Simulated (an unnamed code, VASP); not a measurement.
# Two plane-wave programs on Li2Se

```
Li Se
1.0
     0.00000    3.19898    2.92876
     3.19898    0.00000    2.92876
     3.19898    3.19898    0.00000
Li Se
2 1
Cartesian
  1.5995 1.5995 1.4644
  4.7985 4.7985 4.3931
  0.0000 0.0000 0.0000
```

Alike in both runs: task single point; functional PBEsol; k mesh 8 × 8 × 8; occupations gaussian, width 0.02 eV; no spin polarisation.

|  | VASP | unnamed code |
| --- | --- | --- |
| version | VASP 6.6.1 | unnamed code |
| potentials or method | VASP PAW PBE potentials, release 64 (Li_sv, Se) | scalar-relativistic, plane waves, PAW |
| plane-wave cutoff (eV) | 520 | 420 |
| valence electrons in the cell | 12 | 22 |

VASP gave:

```
gap on the k mesh at the Fermi level (eV) : 2.59
least direct gap on the mesh (eV)         : 2.68
```

Task: What did the unnamed code give for the same quantities?

Result: gap on the k mesh at the Fermi level (eV): 2.59; least direct gap on the mesh (eV): 2.67.

The two sets of potentials don't hold the same shells in valence.

 A k mesh can miss the band edges.

Run times:

|  | VASP | unnamed code |
| --- | --- | --- |
| wall time | not given | 5.8 s |
| run on | 1 core | 1 thread |
| processor | Intel Xeon Platinum 8559C (Emerald Rapids) | not recorded |
| launch command | `mpirun -np 1 vasp_std > vasp.out` | `dft run input.yaml --threads 1 --pin off --max-ram 1331MiB --backend cpu --events-out ev --progress --plain --runs-dir out` |

Each time is that of a single run on a host shared with other jobs, which can slow it. A run may also have computed things that aren't shown. The unnamed code was a development build. These times show the scale of the cost.
